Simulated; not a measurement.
Runs of the program on RbAu. It takes space group Pm-3m (No. 221, cubic). The conventional cell has a = 4.098 Å, b = 4.098 Å, c = 4.098 Å, α = 90.00°, β = 90.00°, γ = 90.00°. Au (site symmetry m-3m) is surrounded by 8 Rb at 3.55 Å. Rb (site symmetry m-3m) has 8 Au at 3.55 Å as nearest neighbours.

```csv
task,level,k mesh,cutoff (eV),smearing,points for each segment of the path,q mesh,gap on the mesh (eV),pressure (GPa)
band structure,r2SCAN,7 × 7 × 7,500,fermi-dirac 0.05 eV,14,-,-,(a)
phonons,PBE,6 × 6 × 6,420,fixed,8,2 × 2 × 2,0.23,-
band structure,PBE,7 × 7 × 7,420,fermi-dirac 0.05 eV,14,-,-,1.0
band structure,PBEsol,7 × 7 × 7,420,fermi-dirac 0.05 eV,14,-,-,-0.8
Born charges and dielectric tensor,PBE,6 × 6 × 6,420,fixed,-,-,0.23,-
```

Alike in all rows: potentials or basis built-in PAW; no spin polarisation; cell as given.

Question: Estimate the missing entries.

Answer: (a) 0.0.

Caveats: spin-orbit coupling is left out, which moves the levels of the heavy elements; the PAW data sets come from PBE, with cores solved anew for the run's functional, which leaves a small shift of forces and pressure (some runs); the gap is small at this level, which inflates the dielectric constant (some runs).

A k mesh can miss the band edges, and the runs leave out spin-orbit coupling on Au, Rb.

Time and hardware: 5 timed runs behind this took 2.3 to 47 s of wall time each (median 3.9 s), on 2 threads of Intel Xeon Platinum 8259CL (Skylake/Cascade Lake). For example: PBEsol band structure (2 atoms), 2.3 s; PBE phonon run, 47 s. Each time covers all that its run computed. The hosts were shared, so the times are rough. The program was a development build.
